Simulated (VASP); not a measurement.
# GaP (P6_3mc) in VASP: settings compared, part 2 of 2

VASP 6.6.1. Earlier steps stand in the parts before.

### Step 4. Relaxation of cell and atoms, PBE+D3(BJ)

The input, INCAR:

```
PREC = Accurate
ENCUT = 600
EDIFF = 1E-7
ISMEAR = -1
SIGMA = 0.05
LREAL = F
LASPH = T
NELM = 100
ALGO = Normal
ISIF = 3
LWAVE = F
LCHARG = F
GGA = PE
IVDW = 12
IBRION = 2
NSW = 60
EDIFFG = -0.01
```

The input, KPOINTS:

```
regular mesh
0
Gamma
  8 8 4
```

The input, POSCAR:

```
GaP
1.0
    3.8417188846      0.0000000000      0.0000000000
   -1.9208594423      3.3270261483      0.0000000000
    0.0000000000      0.0000000000      6.3329327300
Ga P
2 2
Direct
    0.3333333333      0.6666666667      0.0000544900
    0.6666666667      0.3333333333      0.5000544900
    0.3333333333      0.6666666667      0.3739455100
    0.6666666667      0.3333333333      0.8739455100
```

Potentials or basis: VASP PAW PBE potentials, release 64 (Ga_d, P).

On the command line:

```console
> cat potpaw_PBE.64/Ga_d/POTCAR potpaw_PBE.64/P/POTCAR > POTCAR
> mpirun -np 1 vasp_std > vasp.out
```

OUTCAR:

```text
PREC = Accurate
   ENCUT = 600
   EDIFF = 1E-7
   ISMEAR = -1
   LREAL = F
   LASPH = T
   NELM = 100
   ISIF = 3
   GGA = PE
   IVDW = 12
   IBRION = 2
   NSW = 60
   EDIFFG = -0.01
 IVDW          = 12

 ion  position               nearest neighbor table
   1  0.333  0.667  0.000-   4 2.36   4 2.36   4 2.36   3 2.37
   2  0.667  0.333  0.500-   3 2.36   3 2.36   3 2.36   4 2.37
   3  0.333  0.667  0.374-   2 2.36   2 2.36   2 2.36   1 2.37
   4  0.667  0.333  0.874-   1 2.36   1 2.36   1 2.36   2 2.37

  LATTYP: Found a hexagonal cell.
 ALAT       =     3.8417188846
 C/A-ratio  =     1.6484633364

  Lattice vectors:

 A1 = (   3.8417188846,   0.0000000000,   0.0000000000)
 A2 = (  -1.9208594423,   3.3270261483,   0.0000000000)
 A3 = (   0.0000000000,   0.0000000000,   6.3329327300)

Analysis of symmetry for initial positions (statically):
=====================================================================
 Subroutine PRICEL returns:
 Original cell was already a primitive cell.

 Routine SETGRP: Setting up the symmetry group for a
 hexagonal supercell.

 Subroutine GETGRP returns: Found 12 space group operations
 (whereof  6 operations were pure point group operations)
 out of a pool of 24 trial point group operations.

The static configuration has the point symmetry C_3v.
 The point group associated with its full space group is C_6v.

Analysis of symmetry for dynamics (positions and initial velocities):
=====================================================================
 Subroutine PRICEL returns:
 Original cell was already a primitive cell.

 Routine SETGRP: Setting up the symmetry group for a
 hexagonal supercell.

 Subroutine GETGRP returns: Found 12 space group operations
 (whereof  6 operations were pure point group operations)
 out of a pool of 24 trial point group operations.

The dynamic configuration has the point symmetry C_3v.
 The point group associated with its full space group is C_6v.

 Subroutine INISYM returns: Found 12 space group operations
 (whereof  6 operations are pure point group operations),
 and found     1 'primitive' translations

[... 101 lines left out ...]
   NSW    =     60    number of steps for IOM
   IBRION =      2    ionic relax: 0-MD 1-quasi-New 2-CG
   NFREE  =      1    steps in history (QN), initial steepest desc. (CG)
   ISIF   =      3    stress and relaxation
   ISYM   =      2    0-nonsym 1-usesym 2-fastsym
   POTIM  = 0.5000    time-step for ionic-motion
   TEBEG  =    0.0;   TEEND  =   0.0 temperature during run
   PSTRESS=    0.0 pullay stress
   NELECT =      36.0000    total number of electrons
   NUPDOWN=      -1.0000    fix difference up-down
   EMIN   =  10.00;   EMAX   =-10.00  energy-range for DOS
   EFERMI =   0.00;   METHOD = LEGACY
   ISMEAR =    -1;   SIGMA  =   0.05  broadening in eV -4-tet -1-fermi 0-gaus
   EFERMI_NEDOS =   21; number of points for ismear=-14 and -15
   IALGO  =     38    algorithm
   IMIX   =      4    mixing-type and parameters
     AMIX     =   0.40;   BMIX     =  1.00
     AMIX_MAG =   1.60;   BMIX_MAG =  1.00
  volume/ion in A,a.u.               =      20.24       136.56
  Fermi-wavevector in a.u.,A,eV,Ry     =   1.249626  2.361451 21.246389  1.561566
  Thomas-Fermi vector in A             =   2.383658
   LORBIT       =      0    0 simple, 1 ext, 2 COOP (PROOUT), +10 PAW based schemes
   GGA     = PE    functional components
   LHFCALC =     F    Hartree Fock is set to
   AEXX    =    0.0000 exact exchange contribution
   IVDW    =    12    specifies the selected vdW correction
   LEPSILON=     F    determine dielectric tensor
   LRPA    =     F    only Hartree local field effects (RPA)
 conjugate gradient relaxation of ions
 non-spin polarized calculation
  energy-cutoff  :      600.00
  volume of cell :       80.94
 maximum number of plane-waves:      2743
 NGX is ok and might be reduce to    32
   NGX = 15   NGY = 15   NGZ = 25

--------------------------------------- Ionic step        1  -------------------------------------------

 number of electron      36.0000003 magnetization

 Free energy of the ion-electron system (eV)
  ---------------------------------------------------
  ext. energy  EPLUGINS =         0.00000000
  ---------------------------------------------------
  free energy    TOTEN  =       -18.19738928 eV

  energy without entropy =      -18.19738926  energy(sigma->0) =      -18.19738927

------------------------ aborting loop because EDIFF is reached ----------------------------------------

 Edisp (eV)   -1.26344

 E8    (eV) :    -0.5351
[... 75 lines left out ...]
--------------------------------------- Ionic step        3  -------------------------------------------

 number of electron      36.0000003 magnetization

 Free energy of the ion-electron system (eV)
  ---------------------------------------------------
  ext. energy  EPLUGINS =         0.00000000
  ---------------------------------------------------
  free energy    TOTEN  =       -18.19332665 eV

  energy without entropy =      -18.19332662  energy(sigma->0) =      -18.19332663

 E-fermi :   5.4833     XC(G=0):  -9.8433

 val. band max:        4.7865433952   @ k =   0.0000   0.0000   0.0000
 cond. band min:       6.1615487577   @ k =   0.0000   0.0000   0.0000
 fundamental gap:      1.3750053625
 Fermi energy:         5.4832817435

 k-point     1 :       0.0000    0.0000    0.0000
  band No.  band energies     occupation
      1      -9.9584      2.00000
      2      -9.8752      2.00000
      3      -9.8705      2.00000
      4      -9.8705      2.00000
      5      -9.8559      2.00000
      6      -9.8559      2.00000
[... 589 lines left out ...]
     21       8.2661      0.00000
     22       8.2661      0.00000

 [... further k-points ...]

------------------------ aborting loop because EDIFF is reached ----------------------------------------

 Edisp (eV)   -1.26770

 E8    (eV) :    -0.5369
[... 27 lines left out ...]
  FREE ENERGIE OF THE ION-ELECTRON SYSTEM (eV)
  ---------------------------------------------------
  free  energy   TOTEN  =       -19.4610247538 eV

  energy  without entropy=      -19.4610247307  energy(sigma->0) =      -19.46102474

 reached required accuracy - stopping structural energy minimisation
```

OSZICAR:

```text
N       E                     dE             d eps       ncg     rms          rms(c)
DAV:   1     0.259645540117E+03    0.25965E+03   -0.19263E+04  1332   0.264E+03
DAV:   2     0.102707964758E+02   -0.24937E+03   -0.24455E+03  1426   0.533E+02
DAV:   3    -0.177760737101E+02   -0.28047E+02   -0.27422E+02  1530   0.137E+02
DAV:   4    -0.187258505250E+02   -0.94978E+00   -0.94794E+00  1758   0.263E+01
[... 24 lines left out ...]
DAV:   3    -0.181933374537E+02    0.10852E-03   -0.16823E-04  1704   0.223E-01    0.115E-02
DAV:   4    -0.181933287548E+02    0.86989E-05   -0.26452E-05  1616   0.673E-02    0.473E-03
DAV:   5    -0.181933270641E+02    0.16907E-05   -0.15821E-06  1958   0.136E-02    0.185E-03
DAV:   6    -0.181933266802E+02    0.38390E-06   -0.25994E-07   890   0.650E-03    0.670E-04
DAV:   7    -0.181933266457E+02    0.34490E-07   -0.42599E-08   774   0.223E-03
   3 F= -.19461025E+02 E0= -.19461025E+02  d E =-.197663E-03
```

Wall time 1.8 min (1 thread of Intel Xeon Platinum 8488C (Sapphire Rapids), shared host); peak memory 0.26 GiB.

What came out:

```
Free energy                            : -19.4610 eV
Relaxed volume                         : 20.17 Å³/atom
Relaxed cell                           : a = 3.838 Å, b = 3.838 Å, c = 6.327 Å, α = 90.00°, β = 90.00°, γ = 120.00°
Space group after relaxing (to 0.05 Å) : P6_3mc (No. 186)
Energy gained by relaxing              : 0.0 meV/atom
Ionic steps                            : 3
Pressure after relaxing                : 0.0 GPa
Largest force after relaxing           : 0.004 eV/Å
Band gap on the k mesh                 : 1.38 eV, direct
Dispersion energy per atom             : -0.317 eV
```

Forces in eV/Å, atoms in the order of the input:
```
Ga   0.000  0.000  0.004
Ga   0.000  0.000  0.004
P    0.000  0.000 -0.004
P    0.000  0.000 -0.004
```

Step by step:
```
step  energy change (eV)  largest force (eV/Å)  pressure (GPa)  volume (Å³)
   1              0.0000                0.0060           -0.24        80.94
   2             -0.0002                0.0027            0.11        80.59
   3             -0.0002                0.0038            0.01        80.69
```

Final structure:
```yaml
crystal:
  lattice:
    - [3.83764, 0.00000, 0.00000]
    - [-1.91882, 3.32349, 0.00000]
    - [0.00000, 0.00000, 6.32671]
  atoms:
    - { symbol: Ga, position: [0.33333, 0.66667, 0.00009] }
    - { symbol: Ga, position: [0.66667, 0.33333, 0.50009] }
    - { symbol: P, position: [0.33333, 0.66667, 0.37391] }
    - { symbol: P, position: [0.66667, 0.33333, 0.87391] }
```

A k mesh can miss the band edges.

### Step 5. Relaxation of cell and atoms, PBE+D4

The input, INCAR:

```
SYSTEM = GaP
ALGO = Normal ; EDIFF = 1E-7
EDIFFG = -0.005 ; ENCUT = 600
GGA = PE ; IBRION = 2
ISIF = 3 ; ISMEAR = -1
IVDW = 13 ; LASPH = .TRUE.
LCHARG = .FALSE. ; LREAL = .FALSE.
LWAVE = .FALSE. ; NELM = 80
NSW = 40 ; PREC = Accurate
SIGMA = 0.05
```

The input, KPOINTS:

```
k-points
0
G
  8 8 4
  0 0 0
```

POSCAR is that of step 4.

On the command line:

```console
> cat potpaw_PBE.64/Ga_d/POTCAR potpaw_PBE.64/P/POTCAR > POTCAR
> mpirun -np 1 vasp_std > vasp.out
```

It took 2.8 min on 1 thread of Intel Xeon Platinum 8488C (Sapphire Rapids), shared host; peak memory 0.26 GiB.

It converged, with:

```
Free energy                            : -19.8489 eV
Relaxed volume                         : 20.04 Å³/atom
Relaxed cell                           : a = 3.829 Å, b = 3.829 Å, c = 6.314 Å, α = 90.00°, β = 90.00°, γ = 120.00°
Space group after relaxing (to 0.05 Å) : P6_3mc (No. 186)
Energy gained by relaxing              : 0.5 meV/atom
Ionic steps                            : 5
Pressure after relaxing                : 0.0 GPa
Largest force after relaxing           : 0.003 eV/Å
Band gap on the k mesh                 : 1.40 eV, direct
Dispersion energy per atom             : -0.416 eV
```

Forces in eV/Å, atoms in the order of the input:
```
Ga   0.000  0.000  0.003
Ga   0.000  0.000  0.003
P    0.000  0.000 -0.003
P    0.000  0.000 -0.003
```

Step by step:
```csv
step,energy change (eV),largest force (eV/Å),pressure (GPa),volume (Å³)
1,0.0000,0.0089,-0.82,80.94
2,-0.0016,0.0080,0.44,79.74
3,-0.0021,0.0086,0.02,80.13
4,-0.0021,0.0085,-0.01,80.15
5,-0.0021,0.0033,-0.01,80.15
```

Final structure:
```
CELL_PARAMETERS angstrom
3.82852 0.00000 0.00000
-1.91426 3.31560 0.00000
0.00000 0.00000 6.31411
ATOMIC_POSITIONS crystal
Ga 0.33333 0.66667 0.00016
Ga 0.66667 0.33333 0.50016
P 0.33333 0.66667 0.37384
P 0.66667 0.33333 0.87384
```

Levels at points of the mesh, in eV from the valence-band top:
```tsv
k point	band 14	band 15	band 16	band 17	band 18	band 19	band 20	band 21	band 22
(0.00, 0.00, 0.00)	-1.26	-1.26	-0.19	0.00	0.00	1.40	1.92	3.65	3.65
(0.50, 0.00, 0.00)	-5.71	-4.26	-2.78	-2.51	-1.22	1.51	2.90	3.79	4.62
(0.00, 0.00, 0.50)	-4.05	-0.71	-0.71	-0.71	-0.71	2.18	2.18	4.42	4.42
(0.50, 0.00, 0.50)	-6.77	-2.21	-2.21	-2.13	-2.13	1.69	1.69	3.02	3.02
```

### Step 6. Summary

| task | level | cell | cutoff (eV) | smearing | gap on the mesh (eV) | pressure (GPa) | relaxed volume (Å³/atom) |
| --- | --- | --- | --- | --- | --- | --- | --- |
| single point | PBE | as given | 520 | gaussian 0.028 eV | 1.37 | 2.4 | - |
| relaxation of cell and atoms | PBE+D3 | relaxed | 600 | fermi-dirac 0.05 eV | 1.34 | 0.0 | 20.47 |
| relaxation of cell and atoms | PBE+D3(BJ) | relaxed | 600 | fermi-dirac 0.05 eV | 1.38 | 0.0 | 20.17 |
| relaxation of cell and atoms | PBE+D4 | relaxed | 600 | fermi-dirac 0.05 eV | 1.40 | 0.0 | 20.04 |

Alike in all rows: potentials or basis VASP PAW PBE potentials, release 64 (Ga_d, P); no spin polarisation; k mesh 8 × 8 × 4.

Total energies depend on the potentials used, so only differences within one code and one set of settings carry meaning.
